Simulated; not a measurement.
## Response of YN to small distortions

```yaml
crystal:
  lattice:
    - [0.00000, 2.43850, 2.43850]
    - [2.43850, 0.00000, 2.43850]
    - [2.43850, 2.43850, 0.00000]
  atoms:
    - { symbol: Y, position: [0.00000, 0.00000, 0.00000] }
    - { symbol: N, position: [0.50000, 0.50000, 0.50000] }
```

Atoms are numbered in the order listed.

The conventional cell has a = 4.877 Å, b = 4.877 Å, c = 4.877 Å, α = 90.00°, β = 90.00°, γ = 90.00°. Y (atom 1) has 6 N at 2.44 Å as nearest neighbours. N (atom 2) has 6 Y at 2.44 Å as nearest neighbours.

The cell is COD entry 9008768, as deposited and not checked against the literature; nothing was relaxed.

These are results of DFT, PBE, all-electron LAPW, scalar-relativistic, not measurements.

Sampling and basis: a Γ-centred 11×11×11 k mesh, Fermi–Dirac smearing of 0.03 eV, basis error target 1 meV/atom, no spin polarisation.

The unchanged cell is at 2.96 GPa, so energy changes include a term −P ΔV where the volume moves.

Semilocal functionals give too small gaps.

x, y and z are the Cartesian axes of the cell as listed; fractional coordinates follow a strain, and an engineering shear is twice the off-diagonal strain component.

(1) With this change (z strained by +2 % at fixed volume), what becomes of the energy and stress?

With x and y strained by -3 %, z held: energy change +55 meV/atom; stress change (xx, yy, zz, yz, xz, xy) 15.60, 15.60, 5.49, 0.00, 0.00, 0.00 GPa, compression positive.

With atom 1 (Y) moved by (0.0173, 0.0173, 0.0173) Å: energy change under 1 meV/atom; stress change (xx, yy, zz, yz, xz, xy) 0.02, 0.02, 0.02, -0.01, -0.01, -0.01 GPa, compression positive; change of the force on Y1 (-0.025, -0.025, -0.025) eV/Å.

(2) What force constant does this one finite step give for Y1 along its displacement (all its periodic images move with it)?

## Answers

(1) Energy change +7 meV/atom; stress change (xx, yy, zz, yz, xz, xy) 2.73, 2.73, -4.50, 0.00, 0.00, 0.00 GPa, compression positive.

(2) k = −ΔF·u/|u|² = 1.47 eV/Å², so the force pulls the atom back.

Timing: 4 timed runs behind this (inputs of 2 atoms) took 7.8 to 28 s of wall time each, on one thread (processor not recorded). The program was a development build.
